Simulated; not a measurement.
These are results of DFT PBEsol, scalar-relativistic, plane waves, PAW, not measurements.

Settings: cutoff 420 eV, Γ-centred mesh 12×12×8 on the computed 4-atom cell, Gaussian smearing of 0.05 eV; no spin polarisation.

```
Ca Al Si H
1.0
     4.20398    0.00000    0.00000
    -2.10199    3.64075    0.00000
     0.00000    0.00000    4.48516
Ca Al Si H
1 1 1 1
Direct
  0.00000 0.00000 0.99668
  0.66667 0.33333 0.44862
  0.33333 0.66667 0.57417
  0.66667 0.33333 0.08723
```

(1) Is this geometry at equilibrium? Which atom feels the largest force?

(2) Give all forces and the stress.

Answers

(1) It isn't. Atom 2 (Al) feels (0.00, 0.00, 1.11) eV/Å, 1.112 eV/Å in size.

(2)
```csv
atom,Fx,Fy,Fz
Ca1,0.000,0.000,0.020
Al2,0.000,0.000,1.112
Si3,0.000,0.000,-0.208
H4,0.000,0.000,-0.924
```
Stress (GPa, compression positive):
```
-3.74  0.00  0.00
 0.00 -3.74  0.00
 0.00  0.00  3.80
```

The PBEsol single point behind this (4 atoms in its input) took 4.7 s of wall time on one thread (processor not recorded). Command: `dft run input.yaml --threads 1 --pin off --max-ram 1331MiB --backend cpu --events-out ev --progress --plain --runs-dir out`. The program was a development build.
